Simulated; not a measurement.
Before relaxation, CO put at a top Ge site (Ge$_{2}$Pt, Pnnm (No. 58), (0 1 0) face):

```yaml
crystal:
  lattice:
    - [2.99810, 0.00000, 0.00000]
    - [0.00000, 5.82482, 0.00000]
    - [0.00000, 0.00000, 31.16111]
  atoms:
    - { symbol: Ge, position: [0.00000, 0.16929, 0.27278] }
    - { symbol: Pt, position: [0.50000, 0.50000, 0.29848] }
    - { symbol: Ge, position: [0.00000, 0.83071, 0.32417] }
    - { symbol: Ge, position: [0.50000, 0.33071, 0.37343] }
    - { symbol: Pt, position: [0.00000, 0.00000, 0.39913] }
    - { symbol: Ge, position: [0.50000, 0.66929, 0.42483] }
    - { symbol: Ge, position: [0.00000, 0.16901, 0.47401] }
    - { symbol: Pt, position: [0.50000, 0.49687, 0.49955] }
    - { symbol: Ge, position: [0.00000, 0.82598, 0.52432] }
    - { symbol: Ge, position: [0.50000, 0.33253, 0.57521] }
    - { symbol: Pt, position: [0.00000, 0.99952, 0.59670] }
    - { symbol: Ge, position: [0.50000, 0.68379, 0.62342] }
    - { symbol: C, position: [0.50000, 0.68379, 0.68825] }
    - { symbol: O, position: [0.50000, 0.68379, 0.72515] }
```

Method: DFT PBE, scalar-relativistic, plane waves, PAW. Plane waves to 420 eV, a k mesh through Γ of 10×5×1 on the computed 14-atom cell and Gaussian smearing (0.10 eV); no spin polarisation. The cell repeats along c with a dipole correction in the vacuum.

Atoms 1, 2, 3, 4, 5, 6 (counted from 1) are held. The cell is fixed. Force threshold 0.03 eV/Å.

Task: Where does it end?

Result: The energy falls by 0.086 eV in 11 steps, to:

```yaml
crystal:
  lattice:
    - [2.99810, 0.00000, 0.00000]
    - [0.00000, 5.82482, 0.00000]
    - [0.00000, 0.00000, 31.16111]
  atoms:
    - { symbol: Ge, position: [0.00000, 0.16929, 0.27278] }
    - { symbol: Pt, position: [0.50000, 0.50000, 0.29848] }
    - { symbol: Ge, position: [0.00000, 0.83071, 0.32417] }
    - { symbol: Ge, position: [0.50000, 0.33071, 0.37343] }
    - { symbol: Pt, position: [0.00000, 0.00000, 0.39913] }
    - { symbol: Ge, position: [0.50000, 0.66929, 0.42483] }
    - { symbol: Ge, position: [0.00000, 0.17307, 0.47292] }
    - { symbol: Pt, position: [0.50000, 0.49715, 0.49987] }
    - { symbol: Ge, position: [0.00000, 0.83117, 0.52247] }
    - { symbol: Ge, position: [0.50000, 0.30698, 0.57311] }
    - { symbol: Pt, position: [0.00000, 0.98695, 0.59828] }
    - { symbol: Ge, position: [0.50000, 0.66236, 0.62128] }
    - { symbol: C, position: [0.50000, 0.59604, 0.68388] }
    - { symbol: O, position: [0.50000, 0.54323, 0.71966] }
```

The end is the local minimum or symmetric point that this start leads to.

Spin–orbit coupling is left out, which can shift energies with elements as heavy as these.

Cost: 1 run of about 28 core-minutes, on Arm Neoverse V1 (shared hosts).